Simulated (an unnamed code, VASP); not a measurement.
Two plane-wave programs on TaS2

```
CELL_PARAMETERS angstrom
3.35000 0.00000 0.00000
-1.67500 2.90119 0.00000
0.00000 0.00000 5.86000
ATOMIC_POSITIONS crystal
Ta 0.00000 0.00000 0.00000
S 0.66667 0.33333 0.75000
S 0.33333 0.66667 0.25000
```

Alike in both runs: task relaxation of cell and atoms; functional revPBE; dispersion D3(BJ); k mesh 9 × 9 × 5; occupations fermi-dirac, width 0.05 eV; no spin polarisation.

|  | VASP | unnamed code |
| --- | --- | --- |
| version | VASP 6.6.1 | unnamed code |
| potentials or method | VASP PAW PBE potentials, release 64 (Ta_pv, S) | unnamed-code PAW |
| plane-wave cutoff (eV) | 600 | 420 |
| valence electrons in the cell | 23 | 25 |

```csv
,VASP,unnamed code,unnamed code less VASP
"gap on the k mesh at the Fermi level, each at its own relaxed structure (eV)",none,none,-
relaxed volume (Å³/atom),17.74,17.76,+0.018
relaxed cell length with the largest relative difference (Å),3.304,3.305,+0.0011
energy change over the relaxation (meV/atom),-47,-47,0.0
```

A gap of «none» marks a metal or a gap that the smearing closes. The two sets of potentials don't hold the same shells in valence.

Caveats: the PAW data sets were made with another functional, which shifts forces and pressure a little (VASP); the plane-wave basis is chosen anew once the cell has moved, so the energies of steps on either side of that aren't comparable (unnamed code); the PAW data sets come from PBE, with cores solved anew for the run's functional, which leaves a small shift of forces and pressure (unnamed code). The runs have no spin-orbit coupling, so splittings on Ta are missing.

Cost of the runs:

- unnamed code: 6.7 s of wall time on 2 threads of an Intel Xeon Platinum 8259CL (Skylake/Cascade Lake), started by `dft run input.yaml --threads 2 --pin off --max-ram 5632MiB --backend cpu --events-out ev --progress --plain --runs-dir out`.

Each run was timed once on a host shared with other jobs, which can slow it. The unnamed code's time covers its whole relaxation, of 5 steps. The unnamed code was a development build.
